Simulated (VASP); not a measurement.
# BaO under changes of volume

One of the cells (21.213 Å³/atom); the others are scaled copies at fixed shape and fractional positions:

```xyz
2
Lattice="0.0000 2.7682 2.7682 2.7682 0.0000 2.7682 2.7682 2.7682 0.0000" Properties=species:S:1:pos:R:3 pbc="T T T"
Ba    0.0000    0.0000    0.0000
O     2.7682    2.7682    2.7682
```

```yaml
Program: VASP 6.6.1
Functional: PBEsol
Potentials_or_basis: VASP PAW PBE potentials, release 64 (Ba_sv, O)
Cutoff: 520 eV
k_mesh: 8 × 8 × 8
Occupations: fermi-dirac, width 0.05 eV
Spin: no spin polarisation
```

```csv
volume (Å³/atom),energy over the lowest point (meV/atom),pressure (GPa),gap on the mesh (eV)
19.549,35.80,7.4,1.53
19.965,19.27,5.2,1.62
20.381,8.15,3.2,1.71
21.213,0.00,-0.1,1.86
21.629,1.98,-1.5,1.93
22.045,?,?,?
```

**Question.** What does the run at 22.045 Å³/atom give?

**Answer.** Energy over the lowest point 7.44 meV/atom; pressure -2.8 GPa; gap on the mesh 2.00 eV.

Worked out: A Birch-Murnaghan fit of order 3 (a polynomial in V^(-2/3)) to the other rows has its minimum at 21.20 Å³/atom with B0 = V·E''(V) = 77 GPa and B' = 4.6. It gives 7.45 meV/atom at 22.045 Å³/atom, against the run's 7.44, and -dE/dV = -2.7 GPa, against -2.8. A straight line through the other rows of the gap, of slope 3.94 eV per unit of ln V (its deformation potential), extrapolates to 2.01 eV, against the run's 2.00.

Energies are extrapolated to zero smearing.

Caveats: the PAW data sets were made with another functional, which shifts forces and pressure a little; spin-orbit coupling is left out, which moves the levels of the heavy elements.

A mesh can miss the band edges.

Cost: 6 timed runs behind this (PBEsol equation of state; inputs of 2 atoms) took 26 to 36 s of wall time each (median 30 s), on one MPI rank of AMD EPYC 7R43 (Zen 3). Launch command: `mpirun -np 1 vasp_std > vasp.out`. The hosts were shared with other jobs, which can slow a run.
